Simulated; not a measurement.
A plane-wave DFT run (scalar-relativistic PAW potentials unless the input names others): input and command.

```yaml
crystal:
  lattice:
    - [3.5987236924, 0.0, 0.0]
    - [0.0, 5.089363853, 0.0]
    - [0.0, 0.0, 20.4916562728]
  atoms:
    - { symbol: Mg, position: [0.0, 0.0, -0.00345201] }
    - { symbol: Mg, position: [0.0, 0.5, 0.127597501] }
    - { symbol: Sc, position: [0.5, 0.5, 0.0029984425] }
    - { symbol: Sc, position: [0.5, 0.0, 0.1255901792] }
    - { symbol: Mg, position: [0.0, 0.0, 0.247402499] }
    - { symbol: Mg, position: [0.0, 0.5, 0.37845201] }
    - { symbol: Sc, position: [0.5, 0.5, 0.2494098208] }
    - { symbol: Sc, position: [0.5, 0.0, 0.3720015575] }
    - { symbol: Sc, position: [0.0, 0.0, 0.5029984425] }
    - { symbol: Sc, position: [0.0, 0.5, 0.6255901792] }
    - { symbol: Mg, position: [0.5, 0.5, 0.49654799] }
    - { symbol: Mg, position: [0.5, 0.0, 0.627597501] }
    - { symbol: Sc, position: [0.0, 0.0, 0.7494098208] }
    - { symbol: Sc, position: [0.0, 0.5, 0.8720015575] }
    - { symbol: Mg, position: [0.5, 0.5, 0.747402499] }
    - { symbol: Mg, position: [0.5, 0.0, 0.87845201] }
basis:
  ecutwfc: 420
kpoints:
  mp_grid: { grid: [10, 8, 2] }
hamiltonian:
  xc: pbe
  hubbard: { sites: [{ species: Sc, l: f, u_eff: 4.0 }] }
scf:
  occupations: { method: gaussian, width: 0.1 }
  max_iter: 100
output:
  forces: true
  eigenvalues: true
  stress: true
```

```bash
dft run input.yaml --threads 2 --pin off --max-ram 5120MiB --backend cpu --events-out ev --progress --plain --runs-dir out
```

Task: What is wrong with this input?

Result: The program refuses it, because of a U on a shell that isn't there (hamiltonian.hubbard: not typed → {"sites": [{"species": "Sc", "l": "f", "u_eff": 4.0}]}). Without that key it is accepted.

Abridged log:
```
Error: inconsistent input (hamiltonian.hubbard.sites[].l, hamiltonian.hubbard.sites[].shell): the file of Sc doesn't list 4f, and it can't be added: PBE doesn't bind the shell 4f of the free atom, whose level lies at +1.03 eV. Type an atom or ion with it (hamiltonian.pseudopotentials.projection_atoms), take another file or name another shell
```